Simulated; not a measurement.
Rb₂MgF₄ (I4/mmm) from a database of computed structures at its r2SCAN geometry, run in a plane-wave code at 3 levels of theory. (Simulation; no magnetic order is allowed.)

The PBE+SOC input:
```yaml
crystal:
  lattice:
    - [-2.0259941683, 2.0259941683, 6.8938545257]
    - [2.0259941683, -2.0259941683, 6.8938545257]
    - [2.0259941683, 2.0259941683, -6.8938545257]
  atoms:
    - { symbol: Rb, position: [0.6487485212, 0.6487485212, 0.0] }
    - { symbol: Rb, position: [0.3512514788, 0.3512514788, 0.0] }
    - { symbol: Mg, position: [0.0, 0.0, 0.0] }
    - { symbol: F, position: [0.0, 0.5, 0.5] }
    - { symbol: F, position: [0.5, 0.0, 0.5] }
    - { symbol: F, position: [0.8554349827, 0.8554349827, 0.0] }
    - { symbol: F, position: [0.1445650173, 0.1445650173, 0.0] }
kpoints:
  mp_grid: { grid: [8, 8, 8] }
  band_path:
    path:
      - [0.0, 0.0, 0.0]
      - [0.0, 0.0, 0.5]
      - [0.25, 0.25, 0.25]
      - [0.0, 0.5, 0.0]
      - [0.5, 0.5, -0.5]
      - [0.2715919647, 0.7284080353, -0.2715919647]
      - [-0.2715919647, 0.2715919647, 0.2715919647]
      - [-0.0431839294, 0.0431839294, 0.5]
      - [0.5, 0.5, -0.0431839294]
    npoints: 1
hamiltonian:
  xc: pbe
scf:
  occupations: { method: fixed }
  n_extra_bands: 10
magnetization:
  noncollinear: true
  spin_orbit: true
output:
  forces: true
  stress: true
  eigenvalues: true
```

Main results, then, where recorded, the levels near the gap in eV from the Fermi energy (columns number the bands from 0), one row a point of the path (Γ, X, P, N, M, S, S₀, R, G):
```
Crystal: 7 atoms, lattice volume = 113.188 Å³
Symmetry: 16 space group operations + 16 with time reversal
Magnetic group: BNS 139.532 (UNI 1192)
```
```
Basis set: ecut = 420 eV, 2243 PW (Γ), FFT grids on a1+a3, a2+a3, a3
k-points: 59 of 512
SCF 1 converged in 10 iterations: F = -11703.494214 eV  dr2 = 9.78e-9
Free energy (F): -11703.494214 eV
Fermi energy:    2.686509 eV
--- Forces (eV/Å), atoms counted from 1 ---
  atom   1  Rb      0.00000      0.00000      0.05628
  atom   2  Rb      0.00000      0.00000    -0.05628
  atom   3  Mg      0.00000      0.00000      0.00000
  atom   4  F       0.00000      0.00000      0.00000
  atom   5  F       0.00000      0.00000      0.00000
  atom   6  F       0.00000      0.00000    -0.18486
  atom   7  F       0.00000      0.00000      0.18486
--- Stress (GPa, compression-positive) ---
        2.875880       0.000000       0.000000
        0.000000       2.875880       0.000000
        0.000000       0.000000       2.930298
  P = ⅓ Tr σ = 2.8940 GPa (28.940 kbar)
```
```tsv
band_50	band_51	band_52	band_53	band_54	band_55	band_56	band_57	band_58	band_59	band_60	band_61
-0.284	-0.284	-0.167	-0.167	-0.125	-0.125	6.529	6.529	8.720	8.720	9.770	9.770
-0.117	-0.117	-0.039	-0.039	0.000	0.000	8.534	8.534	8.995	8.995	9.967	9.967
-0.117	-0.117	-0.027	-0.027	-0.014	-0.014	8.732	8.732	8.739	8.739	9.906	9.906
-0.412	-0.412	-0.355	-0.355	-0.083	-0.083	8.760	8.760	8.900	8.900	10.643	10.643
-0.328	-0.328	-0.148	-0.148	-0.082	-0.082	7.456	7.456	8.345	8.345	8.432	8.432
-0.408	-0.408	-0.375	-0.375	-0.088	-0.088	8.780	8.780	8.853	8.853	10.636	10.636
-0.408	-0.408	-0.375	-0.375	-0.088	-0.088	8.780	8.780	8.853	8.853	10.636	10.636
-0.134	-0.134	-0.057	-0.057	-0.004	-0.004	8.563	8.563	8.976	8.976	10.024	10.024
-0.134	-0.134	-0.057	-0.057	-0.004	-0.004	8.563	8.563	8.976	8.976	10.024	10.024
```

PBE+SOC gives an indirect gap of 6.53 eV, from X to Γ; the least direct gap is 6.65 eV at Γ.

**Question.** In the first input these blocks are replaced (the band path and keys that only write files left aside):
```yaml
hamiltonian:
  xc: r2scan
scf:
  occupations: { method: fixed }
  n_extra_bands: 5
```
(magnetization left out)
What comes out?

**Answer.**
```
Basis set: ecut = 500 eV, 2889 PW (Γ), FFT grids on a1+a3, a2+a3, a3
k-points: 59 of 512
SCF 1 converged in 7 iterations: F = -11733.398881 eV  dr2 = 4.59e-8
Free energy (F): -11733.398881 eV
Fermi energy:    2.110029 eV
--- Forces (eV/Å), atoms counted from 1 ---
  atom   1  Rb      0.00000      0.00000    -0.00085
  atom   2  Rb      0.00000      0.00000      0.00085
  atom   3  Mg      0.00000      0.00000      0.00000
  atom   4  F       0.00000      0.00000      0.00000
  atom   5  F       0.00000      0.00000      0.00000
  atom   6  F       0.00000      0.00000    -0.00342
  atom   7  F       0.00000      0.00000      0.00342
--- Stress (GPa, compression-positive) ---
        0.022815       0.000000       0.000000
        0.000000       0.022815       0.000000
        0.000000       0.000000       0.034399
  P = ⅓ Tr σ = 0.0267 GPa (0.267 kbar)
```
```tsv
band_25	band_26	band_27	band_28	band_29	band_30
-0.264	-0.149	-0.149	7.308	9.291	10.575
-0.137	-0.031	0.000	9.166	9.584	10.878
-0.137	-0.017	-0.017	9.353	9.353	10.807
-0.398	-0.362	-0.084	9.400	9.520	11.632
-0.350	-0.110	-0.110	8.156	8.933	9.379
-0.389	-0.387	-0.089	9.414	9.481	11.612
-0.389	-0.387	-0.089	9.414	9.481	11.612
-0.153	-0.050	-0.004	9.194	9.571	10.932
-0.153	-0.050	-0.004	9.194	9.571	10.932
```
The r2SCAN gap is indirect, 7.31 eV (X to Γ), below the direct gap of 7.46 eV at Γ. The mean stress is close to zero (0.03 GPa).

PBE0. Against the first input these blocks differ (the band path and keys that only write files left aside):
```yaml
kpoints:
  mp_grid: { grid: [6, 6, 6] }
hamiltonian:
  xc: pbe0
scf:
  occupations: { method: fixed }
  n_extra_bands: 5
```
(magnetization left out)

```
Basis set: ecut = 420 eV, 2243 PW (Γ), FFT grids on a1+a3, a2+a3, a3
k-points: 30 of 216
SCF 1 stopped early in 2 iterations: F = -11702.417252 eV  dr2 = 1.13e-4
SCF 2 stopped early in 6 iterations: F = -11707.444054 eV  dr2 = 1.37e-6
hybrid outer 1: dexx = +1.754e-2 eV, tail = 7.80e-5 eV
SCF 3 converged in 5 iterations: F = -11707.444492 eV  dr2 = 1.10e-9
hybrid outer 2: dexx = +8.929e-7 eV, tail = 3.57e-8 eV, Δε = 3.24e-3 eV, ΔF = 5.16e-3 eV/Å
Free energy (F): -11707.444492 eV
Fermi energy:    0.621480 eV
--- Forces (eV/Å), atoms counted from 1 ---
  atom   1  Rb      0.00000      0.00000      0.00107
  atom   2  Rb      0.00000      0.00000    -0.00107
  atom   3  Mg      0.00000      0.00000      0.00000
  atom   4  F       0.00000      0.00000      0.00000
  atom   5  F       0.00000      0.00000      0.00000
  atom   6  F       0.00000      0.00000    -0.01815
  atom   7  F       0.00000      0.00000      0.01815
--- Stress (GPa, compression-positive) ---
        1.001009       0.000000       0.000000
        0.000000       1.001009       0.000000
        0.000000       0.000000       0.949100
  P = ⅓ Tr σ = 0.9837 GPa (9.837 kbar)
```
```tsv
band_25	band_26	band_27	band_28	band_29	band_30
-0.244	-0.138	-0.138	9.372	11.536	12.747
-0.140	-0.023	0.000	11.374	11.821	12.968
-0.140	-0.012	-0.012	11.572	11.572	12.902
-0.414	-0.355	-0.088	11.598	11.735	13.778
-0.362	-0.093	-0.093	10.263	11.159	11.432
-0.401	-0.385	-0.094	11.622	11.684	13.759
-0.401	-0.385	-0.094	11.622	11.684	13.759
-0.157	-0.043	-0.004	11.404	11.804	13.025
-0.157	-0.043	-0.004	11.404	11.804	13.025
```

PBE0 gives an indirect gap of 9.37 eV, from X to Γ; the least direct gap is 9.51 eV at Γ. The mean pressure is +1.0 GPa (compression positive), so PBE0 would enlarge the cell's volume. The stress of a hybrid is loosely converged here.

Small level splittings and stresses of the hybrids carry the error of their coarser meshes.

Totals of different functionals, or with and without spin-orbit coupling, can't be compared.

Only the levels marked +SOC include spin-orbit coupling.

Cost: 6 timed runs behind this (inputs of 7 atoms) needed 5.3 s to 2.8 min of wall time each (median 29 s), on 4 threads of Arm Neoverse V2. Among them: PBE band structure, 5.3 s; r2SCAN single point, 8.5 s; PBE relaxation, 29 s; r2SCAN relaxation, 41 s; PBE0 single point, 2.8 min. Launch command: `dft run input.yaml --threads 4 --pin off --max-ram 5529MiB --backend cpu --events-out ev --progress --plain --runs-dir out`. This isn't a like-for-like benchmark. The hosts were shared with other jobs. The program was a development build.
